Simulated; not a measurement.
# Sensitivity of the gradients in ThF4 to the input

Cell: a structure deposited in the COD, atoms as given.

```cif
data_ThF4
_symmetry_space_group_name_H-M 'C2/c'
_symmetry_Int_Tables_number 15
_cell_length_a 13.0490
_cell_length_b 11.1200
_cell_length_c 8.5380
_cell_angle_alpha 90.000
_cell_angle_beta 126.310
_cell_angle_gamma 90.000
loop_
_atom_site_label
_atom_site_type_symbol
_atom_site_symmetry_multiplicity
_atom_site_Wyckoff_symbol
_atom_site_fract_x
_atom_site_fract_y
_atom_site_fract_z
Th1 Th 4 e 0.5000 0.2869 0.7500
Th3 Th 8 f 0.7041 0.9282 0.8309
F7 F 4 c 0.2500 0.7500 0.5000
F9 F 8 f 0.6274 0.3460 0.6579
F13 F 8 f 0.8799 0.9482 0.5442
F17 F 4 e 0.5000 0.8996 0.7500
F19 F 8 f 0.6172 0.1196 0.7800
F23 F 8 f 0.3910 0.2052 0.4334
F27 F 8 f 0.7104 0.0279 0.6018
```

One atom of each set is listed; the run and its k-mesh use a cell of 30 atoms with edges of 8.57, 8.57, 8.54 Å.

Reference run. All values are calculated (DFT, PBE, plane waves and PAW, scalar-relativistic, 420 eV cutoff, Γ-centred 3×3×4 k-points, Fermi–Dirac smearing 0.02 eV), not measured.

Problem. The input is changed as follows: `hamiltonian.hubbard`: not typed → {sites: [{species: Th, l: f, u_eff: 2.0}], double_counting: amf}; `total_charge`: not typed → -1. What happens to V_zz (10²¹ V/m²) and η?

Solution. 

```csv
site,V_zz reference,η reference,V_zz changed,η changed
Th1,34.9,0.14,32.8,0.07
Th3,35.1,0.58,33.3,0.65
F7,5.23,0.50,4.65,0.57
F9,5.56,0.26,4.99,0.28
F13,5.66,0.26,5.11,0.30
F17,5.66,0.06,5.14,0.08
F19,6.06,0.40,5.57,0.43
F23,5.82,0.15,5.29,0.16
F27,5.72,0.36,5.21,0.40
```

The largest change of V_zz is on Th1, from 34.9 to 32.8. In per cent, |V_zz| changes by -6 to -5 on Th, -11 to -8 on F (all sites that start above 2). The changed cell holds a charge of -1 on a uniform background, so it isn't the neutral crystal. It has an odd number of electrons and no spin polarisation, so the extra carrier is shared by both spins and spread out, where a real one carries spin and can localise. The gap no longer holds the Fermi energy in the changed run, so its gradients also hang on the k-mesh and the smearing. SCF iterations: 8 and 44. New warnings: filled band counts differ across k points.

On the reference run: Spin–orbit coupling is left out, which shifts gradients on Th by tens of per cent.

Run times: of two timed runs behind this (inputs of 30 atoms), the shorter took 55 s of wall time and the longer 3.2 min, on one thread of Intel Xeon 6975P-C (Granite Rapids). Launch command: `dft run input.yaml --threads 1 --pin off --max-ram 3072MiB --backend cpu --events-out ev --progress --plain --runs-dir out`. The hosts were shared with other jobs. The program was a development build.
